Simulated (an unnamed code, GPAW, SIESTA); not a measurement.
# NbTe2: 3 runs at one level of theory

```
Te Nb
1.0
     3.72046    0.00000    0.00000
    -1.86023    3.22202    0.00000
     0.00000    0.00000    7.14827
Te Nb
2 1
Direct
  0.33333 0.66667 0.25437
  0.66667 0.33333 0.74563
  0.00000 0.00000 0.00000
```

Measurements of this composition are mostly on another form, of space group No. 12.

Alike in all runs: task band structure; functional PBEsol; k mesh 8 × 8 × 4; occupations fermi-dirac, width 0.05 eV; no spin polarisation; no spin-orbit coupling. Pressure is positive in compression and, in plane waves, holds the error of the finite cutoff.

| program and potentials | plane-wave cutoff (eV) | notes | pressure (GPa) | largest force (eV/Å) |
| --- | --- | --- | --- | --- |
| SIESTA, files PseudoDojo sr-pbesol-0.4.1-standard, DZP (energy shift 0.003 Ry; two zetas on semicore shells) | - | atomic basis; 15 valence electrons an atom on average | -2.30 | 0.095 |
| GPAW, PAW data sets generated for this functional | 600 | 8.33 valence electrons an atom on average | -4.00 | 0.193 |
| unnamed code, all-electron LAPW, scalar-relativistic | - | - | ? | ? |

Q: Estimate from the other rows what the run with the unnamed code, all-electron LAPW, scalar-relativistic gave.

A: Pressure -3.50 GPa; largest force 0.131 eV/Å. The other rows, which needn't bracket it: pressure -4.00 to -2.30; largest force 0.095 to 0.193.

Wall time with 3 atoms in the input: PBEsol band structure in the unnamed code, 15 s on 2 threads of Arm Neoverse V2. Time covers all that its run computed. The hosts were shared, and the unnamed code was a development build.
